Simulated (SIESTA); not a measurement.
**Cu3Pd under changes of volume**

One of the cells (12.561 Å³/atom); the others are scaled copies at fixed shape and fractional positions:

```
CELL_PARAMETERS angstrom
3.69000 0.00000 0.00000
0.00000 3.69000 0.00000
0.00000 0.00000 3.69000
ATOMIC_POSITIONS crystal
Pd 0.00000 0.00000 0.00000
Cu 0.50000 0.50000 0.00000
Cu 0.50000 0.00000 0.50000
Cu 0.00000 0.50000 0.50000
```

```yaml
Program: SIESTA 5.4.2
Functional: PBEsol
Potentials_or_basis: PseudoDojo 0.4 standard (PBEsol files)
Basis: DZP (energy shift 0.003 Ry; two zetas on semicore shells)
Grid_cutoff: 800 Ry
Energy_shift: 0.003 Ry
k_mesh: 7 × 7 × 7
Occupations: fermi-dirac, width 0.05 eV
Spin: no spin polarisation
```

```tsv
volume (Å³/atom)	energy over the lowest point (meV/atom)	pressure (GPa)
11.807	8.51	6.7
12.058	1.38	2.6
12.310	0.00	-0.9
12.561	4.20	-4.4
12.812	13.59	-7.4
13.063	27.38	-9.9
13.315	?	?
```

Problem. What does the run at 13.315 Å³/atom give?

Solution. Energy over the lowest point 44.73 meV/atom; pressure -12.0 GPa.

Worked out: A Birch-Murnaghan fit of order 3 (a polynomial in V^(-2/3)) to the other rows has its minimum at 12.24 Å³/atom with B0 = V·E''(V) = 174 GPa and B' = 3.0. It gives 45.67 meV/atom at 13.315 Å³/atom, against the run's 44.73, and -dE/dV = -12.9 GPa, against -12.0.

Energies are extrapolated to zero smearing.

Caveats: short orbitals over semicore shells can move pressures by several GPa; the basis of atomic orbitals isn't converged, which shifts pressures, moduli and gaps.

Timing: 7 timed runs behind this (PBEsol single point; inputs of 4 atoms) needed 99 s to 2 min of wall time each (median 1.8 min), on one thread of Arm Neoverse V1. Launch command of the longest: `siesta Cu3Pd.fdf > Cu3Pd.out 2>&1`. The hosts were shared with other jobs, which can slow a run.
